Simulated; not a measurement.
Predict the output of the script below (the DFT code, driven from Python).

The script, `drho.py`:
```python
# -*- coding: utf-8 -*-
"""Density difference of ZrAl3 against its sublattices."""

from dataclasses import dataclass

import dft as az
import numpy as np


@dataclass(frozen=True)
class Options:
    smearing: str = "Fermi-Dirac"
    width_ev: float = 0.15
    cutoff: int = 460
    kgrid: tuple[int, ...] = (6, 6, 6)


opts = Options()

VECTORS = np.array([
    [4.08196, 0.0, 0.0],
    [0.0, 4.08196, 0.0],
    [0.0, 0.0, 4.08196],
])
SITES = [
    ("Zr", [0.0, 0.0, 0.0]),
    ("Al", [0.0, 0.5, 0.5]),
    ("Al", [0.5, 0.0, 0.5]),
    ("Al", [0.5, 0.5, 0.0]),
]


def on_lattice(cell):
    crystal = az.Crystal(lattice=az.Lattice.of(cell))
    for symbol, position in SITES:
        crystal = crystal.atom(symbol, position)
    return crystal

# one cutoff and one grid for all runs, so that the fields can be subtracted
def solve(crystal):
    return (
        crystal.calculation()
        .functional(az.Functional.PBESOL)
        .occupations(opts.smearing, width=opts.width_ev)
        .basis(opts.cutoff, grid_basis="typed")
        .kpoints(*opts.kgrid)
        .density()
        .run(threads=1)
    )


whole = solve(on_lattice(VECTORS))
difference = whole.density().channels[0].density_e_per_ang3.copy()
binding = whole.report["free_energy_ev"]
for element in ["Zr", "Al"]:
    part = az.Crystal(lattice=az.Lattice.of(VECTORS))
    for symbol, position in SITES:
        if symbol == element:
            part = part.atom(symbol, position)
    alone = solve(part)
    difference -= alone.density().channels[0].density_e_per_ang3
    binding -= alone.report["free_energy_ev"]
    print(f"{element} sublattice: {alone.report['n_electrons']:g} electrons, {alone.report['n_iterations']} iterations")

voxel = abs(np.linalg.det(VECTORS)) / difference.size
print(f"energy of the crystal less its unpolarised sublattices: {binding / len(SITES):.4f} eV/atom")
print(f"net charge of the difference {difference.sum() * voxel:.5f} e, charge rearranged {0.5 * np.abs(difference).sum() * voxel:.3f} e")
print(f"extremes {difference.min():.4f} and {difference.max():.4f} e/A^3")
for (symbol, position) in SITES:
    index = tuple(int(round(p * n)) % n for p, n in zip(position, difference.shape))
    print(f"  change of the pseudo-density at the grid point nearest {symbol}: {difference[index]:+.4f} e/A^3")
```

```console
$ python drho.py
Zr sublattice: 12 electrons, 6 iterations
Al sublattice: 9 electrons, 6 iterations
energy of the crystal less its unpolarised sublattices: -1.7570 eV/atom
net charge of the difference -0.00000 e, charge rearranged 0.711 e
extremes -0.1770 and 0.1142 e/A^3
  change of the pseudo-density at the grid point nearest Zr: -0.0575 e/A^3
  change of the pseudo-density at the grid point nearest Al: -0.0256 e/A^3
  change of the pseudo-density at the grid point nearest Al: -0.0256 e/A^3
  change of the pseudo-density at the grid point nearest Al: -0.0256 e/A^3
```

Notes:
- The mesh is modest for a metal, so energies can be off by several to tens of meV an atom and pressures by half a GPa or more; differences at equal mesh fare better.
- Densities and potentials on the grid are those of the valence electrons, and inside the cores they hang on the potentials used.
- This cell is a computed structure, which may not be the phase found in nature.
- Charge moved counts every rearrangement, bonding and polarisation too, and is no transfer between atoms; the bare sublattices are artificial references. Values near the nuclei depend on the potentials.
- The whole script took 3.6 s on 1 thread of Arm Neoverse V1, on a shared host, peak memory 0.38 GiB.
